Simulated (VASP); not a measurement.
# NbRu (Pm-3m) in VASP: notebook

Aim: see how the results for NbRu move with the level of theory and the settings. Levels: PW91+D4, PBEsol+U, PBEsol+rVV10+U. Tasks: elastic constants, density of states, band structure.

Everything below comes from runs of VASP 6.6.1. Logs are shortened: lines on timing, memory, paths and dates and some standing lists are left out, and cuts for length are marked.

## 1. Starting point

It takes space group Pm-3m (No. 221, cubic). Conventional cell: a = 3.184 Å, b = 3.184 Å, c = 3.184 Å, α = 90.00°, β = 90.00°, γ = 90.00°. Ru (site symmetry m-3m) is surrounded by 8 Nb at 2.76 Å. Nb (site symmetry m-3m) has 8 Ru at 2.76 Å as nearest neighbours.

## 2. Elastic constants, PW91+D4

POSCAR reads:

```
NbRu
1.0
    3.1840000000      0.0000000000      0.0000000000
    0.0000000000      3.1840000000      0.0000000000
    0.0000000000      0.0000000000      3.1840000000
Ru Nb
1 1
Cartesian
    1.5920000000      1.5920000000      1.5920000000
    0.0000000000      0.0000000000      0.0000000000
```

INCAR.step1 reads:

```
SYSTEM = NbRu
PREC = High
ENCUT = 600
EDIFF = 1E-8
ISMEAR = -1
SIGMA = 0.05
LREAL = .FALSE.
LASPH = .TRUE.
NELM = 100
ALGO = Normal
ISIF = 3
LWAVE = .FALSE.
LCHARG = .FALSE.
GGA = 91
IVDW = 13
VDW_S6 = 1.0
VDW_S8 = 0.77283111
VDW_A1 = 0.39581542
VDW_A2 = 4.93405761
IBRION = 2
NSW = 40
EDIFFG = -0.002
```

INCAR.step2 reads:

```
SYSTEM = NbRu
PREC = High
ENCUT = 600
EDIFF = 1E-8
ISMEAR = -1
SIGMA = 0.05
LREAL = .FALSE.
LASPH = .TRUE.
NELM = 100
ALGO = Normal
ISIF = 3
LWAVE = .FALSE.
LCHARG = .FALSE.
GGA = 91
IVDW = 13
VDW_S6 = 1.0
VDW_S8 = 0.77283111
VDW_A1 = 0.39581542
VDW_A2 = 4.93405761
IBRION = 6
NFREE = 2
POTIM = 0.015
NSW = 1
```

KPOINTS reads:

```
Automatic mesh
0
G
  6 6 6
  0 0 0
```

Potentials or basis: VASP PAW PBE potentials, release 64 (Ru_pv, Nb_sv).

Started as:

```sh
$ cat potpaw_PBE.64/Ru_pv/POTCAR potpaw_PBE.64/Nb_sv/POTCAR > POTCAR
$ cp INCAR.step1 INCAR
$ mpirun -np 1 vasp_std > vasp.out
$ cp CONTCAR POSCAR
$ cp INCAR.step2 INCAR
$ mpirun -np 1 vasp_std > vasp.out
```

OUTCAR:

```text
SYSTEM = NbRu
   PREC = High
   ENCUT = 600
   EDIFF = 1E-8
   ISMEAR = -1
   LREAL = .FALSE.
   LASPH = .TRUE.
   NELM = 100
   ISIF = 3
   GGA = 91
   IVDW = 13
   IBRION = 6
   NFREE = 2
   POTIM = 0.015
   NSW = 1

 ion  position               nearest neighbor table
   1  0.500  0.500  0.500-   2 2.74   2 2.74   2 2.74   2 2.74   2 2.74   2 2.74   2 2.74   2 2.74

   2  0.000  0.000  0.000-   1 2.74   1 2.74   1 2.74   1 2.74   1 2.74   1 2.74   1 2.74   1 2.74

  LATTYP: Found a simple cubic cell.
 ALAT       =     3.1641180850

  Lattice vectors:

 A1 = (   3.1641180850,   0.0000000000,   0.0000000000)
 A2 = (   0.0000000000,   3.1641180850,   0.0000000000)
 A3 = (   0.0000000000,   0.0000000000,   3.1641180850)

Analysis of symmetry for initial positions (statically):
=====================================================================
 Subroutine PRICEL returns:
 Original cell was already a primitive cell.

 Routine SETGRP: Setting up the symmetry group for a
 simple cubic supercell.

 Subroutine GETGRP returns: Found 48 space group operations
 (whereof 48 operations were pure point group operations)
 out of a pool of 48 trial point group operations.

The static configuration has the point symmetry O_h .

Analysis of symmetry for dynamics (positions and initial velocities):
=====================================================================
 Subroutine PRICEL returns:
 Original cell was already a primitive cell.

 Routine SETGRP: Setting up the symmetry group for a
 simple cubic supercell.

 Subroutine GETGRP returns: Found 48 space group operations
 (whereof 48 operations were pure point group operations)
 out of a pool of 48 trial point group operations.

The dynamic configuration has the point symmetry O_h .

 Subroutine INISYM returns: Found 48 space group operations
 (whereof 48 operations are pure point group operations),
 and found     1 'primitive' translations

----------------------------------------------------------------------------------------

                                     Primitive cell

[... 347 lines left out ...]

 E-fermi :  12.5767     XC(G=0): -13.2058

 val. band max:       12.5494096513   @ k =   0.5000   0.3333   0.0000
 cond. band min:      12.6388208374   @ k =   0.3333   0.5000   0.3333
 fundamental gap:      0.0894111861
 Fermi energy:        12.5767420247

 k-point     1 :       0.0000    0.0000    0.0000
  band No.  band energies     occupation
      1     -42.8546      2.00000
      2     -30.4024      2.00000
      3     -30.4024      2.00000
      4     -30.4022      2.00000
      5     -18.8187      2.00000
      6     -18.8185      2.00000
[... 457 lines left out ...]
      4     -30.3946      2.00000
      5     -18.9346      2.00000
      6     -18.9006      2.00000
[... 9 lines left out ...]
     16      13.7160      0.00000
     17      13.7553      0.00000

 [... further k-points ...]

------------------------ aborting loop because EDIFF is reached ----------------------------------------

  DFT-D4 for vdW energy calculation

  Edisp (eV):   -0.66660
[... 25 lines left out ...]
  FREE ENERGIE OF THE ION-ELECTRON SYSTEM (eV)
  ---------------------------------------------------
  free  energy   TOTEN  =       -20.3977891832 eV

  energy  without entropy=      -20.3707893677  energy(sigma->0) =      -20.38428928

 INTERNAL STRAIN TENSORS FROM STRAINED CELLS
 ============================================

 INTERNAL STRAIN TENSOR FOR ION    1 for displacements in x,y,z  (eV/Angst):
          X           Y           Z          XY          YZ          ZX
  --------------------------------------------------------------------------------
  x     0.00000     0.00000     0.00000     0.00000     0.00000    -0.00000
  y     0.00000     0.00000     0.00000     0.00000     0.00000     0.00000
  z     0.00000     0.00000     0.00000     0.00000     0.00000     0.00000

 INTERNAL STRAIN TENSORS FROM DISPLACED ATOMS
 ============================================

 INTERNAL STRAIN TENSOR FOR ION    1 for displacements in x,y,z  (eV/Angst):
          X           Y           Z          XY          YZ          ZX
  --------------------------------------------------------------------------------
  x     0.00000     0.00000     0.00000     0.00000     0.00000     0.00000
  y     0.00000     0.00000     0.00000     0.00000     0.00000     0.00000
  z     0.00000     0.00000     0.00000     0.00000     0.00000     0.00000

 INTERNAL STRAIN TENSOR FOR ION    2 for displacements in x,y,z  (eV/Angst):
          X           Y           Z          XY          YZ          ZX
  --------------------------------------------------------------------------------
  x     0.00000     0.00000     0.00000     0.00000     0.00000     0.00000
  y     0.00000     0.00000     0.00000     0.00000     0.00000     0.00000
  z     0.00000     0.00000     0.00000     0.00000     0.00000     0.00000

 Eigenvectors and eigenvalues of the dynamical matrix
 ----------------------------------------------------

   1 f  =    4.830378 THz    30.350163 2PiTHz  161.124080 cm-1    19.976831 meV
             X         Y         Z           dx          dy          dz
      1.582059  1.582059  1.582059    -0.000000   -0.000000   -0.692450
      0.000000  0.000000  0.000000    -0.000000    0.000000    0.721466
[... 21 lines left out ...]
   6 f/i=    0.002515 THz     0.015803 2PiTHz    0.083897 cm-1     0.010402 meV
             X         Y         Z           dx          dy          dz
      1.582059  1.582059  1.582059    -0.000000    0.281590    0.664244
      0.000000  0.000000  0.000000     0.000000    0.270265    0.637529

--------------------------------------------------------------------------------------------------------

 ELASTIC MODULI CONTR FROM IONIC RELAXATION (kBar)
 Direction    XX          YY          ZZ          XY          YZ          ZX
 --------------------------------------------------------------------------------
 XX           0.0000      0.0000      0.0000      0.0000      0.0000      0.0000
 YY           0.0000      0.0000      0.0000      0.0000      0.0000      0.0000
 ZZ           0.0000      0.0000      0.0000      0.0000      0.0000      0.0000
 XY           0.0000      0.0000      0.0000      0.0000      0.0000      0.0000
 YZ           0.0000      0.0000      0.0000      0.0000      0.0000      0.0000
 ZX           0.0000      0.0000      0.0000      0.0000      0.0000      0.0000
 --------------------------------------------------------------------------------

 TOTAL ELASTIC MODULI (kBar)
 Direction    XX          YY          ZZ          XY          YZ          ZX
 --------------------------------------------------------------------------------
 XX        1132.7819   3102.0572   3102.0572      0.0000     -0.0000      0.0000
 YY        3102.0572   1132.7819   3102.0572      0.0000      0.0000      0.0000
 ZZ        3102.0572   3102.0572   1132.7819     -0.0000     -0.0000     -0.0000
 XY           0.0000      0.0000     -0.0000    498.4951      0.0000      0.0000
 YZ          -0.0000      0.0000     -0.0000      0.0000    498.4951      0.0000
 ZX           0.0000      0.0000     -0.0000      0.0000      0.0000    498.4951
 --------------------------------------------------------------------------------
```

OUTCAR.step1:

```text
SYSTEM = NbRu
   PREC = High
   ENCUT = 600
   EDIFF = 1E-8
   ISMEAR = -1
   LREAL = .FALSE.
   LASPH = .TRUE.
   NELM = 100
   ISIF = 3
   GGA = 91
   IVDW = 13
   IBRION = 2
   NSW = 40
   EDIFFG = -0.002
[... 320 lines left out ...]
 cond. band min:      12.6393000054   @ k =   0.5000   0.3333   0.3333
 fundamental gap:      0.0913586475
 Fermi energy:        12.5768649573

 k-point     1 :       0.0000    0.0000    0.0000
  band No.  band energies     occupation
      1     -42.8551      2.00000
      2     -30.4024      2.00000
      3     -30.4024      2.00000
      4     -30.4024      2.00000
      5     -18.8190      2.00000
      6     -18.8190      2.00000
[... 422 lines left out ...]
  FREE ENERGIE OF THE ION-ELECTRON SYSTEM (eV)
  ---------------------------------------------------
  free  energy   TOTEN  =       -20.3986996327 eV

  energy  without entropy=      -20.3717312916  energy(sigma->0) =      -20.38521546

 reached required accuracy - stopping structural energy minimisation
```

Wall time 7.2 min (1 thread of Intel Xeon Platinum 8488C (Sapphire Rapids), shared host); peak memory 0.21 GiB.

What came out:

| Quantity | Value |
| --- | --- |
| Relaxed volume | 15.84 Å³/atom |
| Relaxed cell | a = 3.164 Å, b = 3.164 Å, c = 3.164 Å, α = 90.00°, β = 90.00°, γ = 90.00° |
| Space group after relaxing (to 0.05 Å) | Pm-3m (No. 221) |
| Elastic constants C11, C12, C44 | 113, 310, 50 GPa |
| Voigt bulk modulus | 245 GPa |
| Highest phonon frequency at Γ, LO-TO splitting left out | 161 cm⁻¹ |
| Dispersion energy per atom | -0.333 eV |

Step by step:
```
step  energy change (eV)  largest force (eV/Å)  pressure (GPa)  volume (Å³)
   1              0.0000                0.0000           -4.39        32.28
   2              0.0444                0.0000           12.37        30.26
   3             -0.0084                0.0000           -0.08        31.69
   4             -0.0083                0.0000            0.01        31.68
```

Final structure:
```xyz
2
Lattice="3.1641 0.0000 0.0000 0.0000 3.1641 0.0000 0.0000 0.0000 3.1641" Properties=species:S:1:pos:R:3 pbc="T T T"
Ru    1.5821    1.5821    1.5821
Nb    0.0000    0.0000    0.0000
```

Phonon frequencies in cm⁻¹ (negative: imaginary):
| q point | frequencies |
| --- | --- |
| (0.000, 0.000, 0.000) | 0 0 0 161 161 161 |

Elastic tensor in Voigt notation (GPa, in the Cartesian axes of the cell as first typed):
```
113 310 310   0   0   0
310 113 310   0   0   0
310 310 113   0   0   0
  0   0   0  50   0   0
  0   0   0   0  50   0
  0   0   0   0   0  50
```

Clamped-ion elastic tensor (GPa):
```
113 310 310   0   0   0
310 113 310   0   0   0
310 310 113   0   0   0
  0   0   0  50   0   0
  0   0   0   0  50   0
  0   0   0   0   0  50
```

Caveat: the elastic tensor has a negative eigenvalue, so either the cell is unstable as it stands or the mesh is too thin; the PAW data sets were made with another functional, which shifts forces and pressure a little.

## 3. Density of states, PBEsol+U

NbRu.cif reads:

```cif
data_NbRu
_cell_length_a 3.18400000
_cell_length_b 3.18400000
_cell_length_c 3.18400000
_cell_angle_alpha 90.00000000
_cell_angle_beta 90.00000000
_cell_angle_gamma 90.00000000
_space_group_name_H-M_alt 'Pm-3m'
_space_group_name_Hall '-P 4 2 3'
_space_group_IT_number 221
loop_
_space_group_symop_operation_xyz
'x,y,z'
'-x,-y,-z'
'-y,x,z'
'y,-x,-z'
'-x,-y,z'
'x,y,-z'
'y,-x,z'
'-y,x,-z'
'x,-y,-z'
'-x,y,z'
'-y,-x,-z'
'y,x,z'
'-x,y,-z'
'x,-y,z'
'y,x,-z'
'-y,-x,z'
'z,x,y'
'-z,-x,-y'
'z,-y,x'
'-z,y,-x'
'z,-x,-y'
'-z,x,y'
'z,y,-x'
'-z,-y,x'
'-z,x,-y'
'z,-x,y'
'-z,-y,-x'
'z,y,x'
'-z,-x,y'
'z,x,-y'
'-z,y,x'
'z,-y,-x'
'y,z,x'
'-y,-z,-x'
'x,z,-y'
'-x,-z,y'
'-y,z,-x'
'y,-z,x'
'-x,z,y'
'x,-z,-y'
'-y,-z,x'
'y,z,-x'
'-x,-z,-y'
'x,z,y'
'y,-z,-x'
'-y,z,x'
'x,-z,y'
'-x,z,-y'
loop_
_atom_site_label
_atom_site_type_symbol
_atom_site_symmetry_multiplicity
_atom_site_Wyckoff_symbol
_atom_site_fract_x
_atom_site_fract_y
_atom_site_fract_z
_atom_site_occupancy
Ru1 Ru 1 b 0.5000000000 0.5000000000 0.5000000000 1
Nb1 Nb 1 a 0.0000000000 0.0000000000 0.0000000000 1
```

POSCAR reads:

```
Ru Nb
 1.0000000000000000
     3.1840000000000002    0.0000000000000000    0.0000000000000000
     0.0000000000000000    3.1840000000000002    0.0000000000000000
     0.0000000000000000    0.0000000000000000    3.1840000000000002
 Ru  Nb 
   1   1
Cartesian
  1.5920000000000001  1.5920000000000001  1.5920000000000001
  0.0000000000000000  0.0000000000000000  0.0000000000000000
```

INCAR.step1 reads:

```
PREC     = Accurate       # precision mode
ENCUT    = 520            # plane-wave cutoff, eV
EDIFF    = 1E-7           # SCF threshold, eV
ISMEAR   = 0              # smearing method
SIGMA    = 0.05           # smearing width, eV
LREAL    = F              # projectors in reciprocal space
LASPH    = T              # aspherical terms in the spheres
NELM     = 100            # most SCF steps
ALGO     = Normal         # electronic algorithm
ISIF     = 2              # what is computed and relaxed
LWAVE    = F              # write WAVECAR
LCHARG   = T              # write CHGCAR
LMAXMIX  = 4              # l up to which the mixer works
LDAU     = T              # DFT+U
LDAUTYPE = 2            
LDAUL    = 2 2            # shell
LDAUU    = 8 5            # U, eV
LDAUJ    = 0 0          
LDAUPRINT= 1            
GGA      = PS             # functional
```

KPOINTS.step1 reads:

```
regular mesh
0
Gamma
  8 8 8
```

INCAR.step2 reads:

```
PREC     = Accurate       # precision mode
ENCUT    = 520            # plane-wave cutoff, eV
EDIFF    = 1E-7           # SCF threshold, eV
ISMEAR   = -5             # smearing method
SIGMA    = 0.05           # smearing width, eV
LREAL    = F              # projectors in reciprocal space
LASPH    = T              # aspherical terms in the spheres
NELM     = 100            # most SCF steps
ALGO     = Normal         # electronic algorithm
ISIF     = 2              # what is computed and relaxed
LWAVE    = F              # write WAVECAR
LCHARG   = F              # write CHGCAR
LMAXMIX  = 4              # l up to which the mixer works
LDAU     = T              # DFT+U
LDAUTYPE = 2            
LDAUL    = 2 2            # shell
LDAUU    = 8 5            # U, eV
LDAUJ    = 0 0          
LDAUPRINT= 1            
GGA      = PS             # functional
LORBIT   = 11             # projections on sites
NEDOS    = 1001           # points of the DOS
ICHARG   = 11             # starting density
```

KPOINTS.step2 reads:

```
regular mesh
0
Gamma
  12 12 12
```

Potentials or basis: VASP PAW PBE potentials, release 64 (Ru_pv, Nb_sv).

Started as:

```sh
$ ase convert -i cif -o vasp NbRu.cif POSCAR
$ cat potpaw_PBE.64/Ru_pv/POTCAR potpaw_PBE.64/Nb_sv/POTCAR > POTCAR
$ cp INCAR.step1 INCAR
$ cp KPOINTS.step1 KPOINTS
$ mpirun -np 1 vasp_std > vasp.out
$ cp INCAR.step2 INCAR
$ cp KPOINTS.step2 KPOINTS
$ mpirun -np 1 vasp_std > vasp.out
```

It took 32 s on 1 thread of Intel Xeon Platinum 8488C (Sapphire Rapids), shared host; peak memory 0.17 GiB.

The run converged. Its results:

```
Valence electrons inside the program's atomic spheres : Ru 12.77; Nb 10.19
```

Levels at points of the mesh, in eV from the Fermi level:
```csv
k point,band 11,band 12,band 13,band 14,band 15,band 16
"(0.00, 0.00, 0.00)",-4.15,-4.15,-4.15,1.12,1.12,3.10
"(0.50, 0.00, 0.00)",-4.38,-3.56,-3.21,-2.51,-0.19,-0.19
"(0.50, 0.50, 0.00)",-5.51,0.34,0.34,0.54,0.58,0.62
"(0.50, 0.50, 0.50)",-2.97,-2.97,-2.97,0.63,0.63,3.30
```

States per cell in windows of 0.5 eV (zero at the Fermi level; states under -8 eV left out):
| from (eV) | total | Ru1_d | Nb2_d | Ru1_p | Ru1_s | Nb2_p | Nb2_s |
| --- | --- | --- | --- | --- | --- | --- | --- |
| -8.0 | 0.05 | 0.00 | 0.00 | 0.00 | 0.01 | 0.00 | 0.01 |
| -7.5 | 0.08 | 0.00 | 0.00 | 0.00 | 0.02 | 0.00 | 0.01 |
| -7.0 | 0.46 | 0.18 | 0.02 | 0.01 | 0.03 | 0.00 | 0.04 |
| -6.5 | 1.01 | 0.49 | 0.05 | 0.01 | 0.04 | 0.01 | 0.08 |
| -6.0 | 0.67 | 0.38 | 0.05 | 0.01 | 0.02 | 0.01 | 0.03 |
| -5.5 | 2.17 | 1.35 | 0.26 | 0.00 | 0.05 | 0.03 | 0.00 |
| -5.0 | 2.24 | 1.25 | 0.26 | 0.01 | 0.10 | 0.04 | 0.00 |
| -4.5 | 1.48 | 0.88 | 0.15 | 0.02 | 0.05 | 0.02 | 0.01 |
| -4.0 | 1.22 | 0.73 | 0.12 | 0.03 | 0.02 | 0.02 | 0.01 |
| -3.5 | 0.83 | 0.34 | 0.12 | 0.04 | 0.01 | 0.02 | 0.01 |
| -3.0 | 0.83 | 0.22 | 0.16 | 0.07 | 0.01 | 0.02 | 0.01 |
| -2.5 | 0.57 | 0.11 | 0.12 | 0.06 | 0.01 | 0.02 | 0.01 |
| -2.0 | 0.41 | 0.08 | 0.09 | 0.04 | 0.00 | 0.02 | 0.01 |
| -1.5 | 0.34 | 0.07 | 0.10 | 0.02 | 0.00 | 0.01 | 0.00 |
| -1.0 | 0.33 | 0.07 | 0.13 | 0.01 | 0.00 | 0.01 | 0.00 |
| -0.5 | 0.58 | 0.10 | 0.28 | 0.01 | 0.00 | 0.00 | 0.00 |
| 0.0 | 1.13 | 0.29 | 0.53 | 0.03 | 0.01 | 0.00 | 0.01 |
| 0.5 | 2.55 | 1.17 | 0.86 | 0.05 | 0.03 | 0.01 | 0.01 |
| 1.0 | 1.33 | 0.50 | 0.53 | 0.03 | 0.01 | 0.01 | 0.00 |
| 1.5 | 0.92 | 0.31 | 0.38 | 0.02 | 0.02 | 0.02 | 0.00 |
| 2.0 | 0.48 | 0.09 | 0.28 | 0.01 | 0.00 | 0.01 | 0.00 |
| 2.5 | 0.51 | 0.06 | 0.35 | 0.00 | 0.00 | 0.00 | 0.00 |
| 3.0 | 0.08 | 0.00 | 0.06 | 0.00 | 0.00 | 0.00 | 0.00 |
| 3.5 | 0.00 | 0.00 | 0.00 | 0.00 | 0.00 | 0.00 | 0.00 |
| 4.0 | 0.00 | 0.00 | 0.00 | 0.00 | 0.00 | 0.00 | 0.00 |
| 4.5 | 0.00 | 0.00 | 0.00 | 0.00 | 0.00 | 0.00 | 0.00 |
| 5.0 | 0.00 | 0.00 | 0.00 | 0.00 | 0.00 | 0.00 | 0.00 |
| 5.5 | 0.00 | 0.00 | 0.00 | 0.00 | 0.00 | 0.00 | 0.00 |

Eigenvalues of the final occupation matrices:
```
    site  spin  trace               eigenvalues
site 1 d     1   3.07  0.36 0.36 0.78 0.78 0.78
site 1 d     2   3.07  0.36 0.36 0.78 0.78 0.78
site 2 d     1   0.96  0.17 0.17 0.17 0.23 0.23
site 2 d     2   0.96  0.17 0.17 0.17 0.23 0.23
```

Caveat: the PAW data sets were made with another functional, which shifts forces and pressure a little; U without spin polarisation on a metal has little footing; the U is typed as a test and isn't derived for this compound; tetrahedron occupations give inexact forces and stress in metals.

(Part 1 of 2 ends here.)
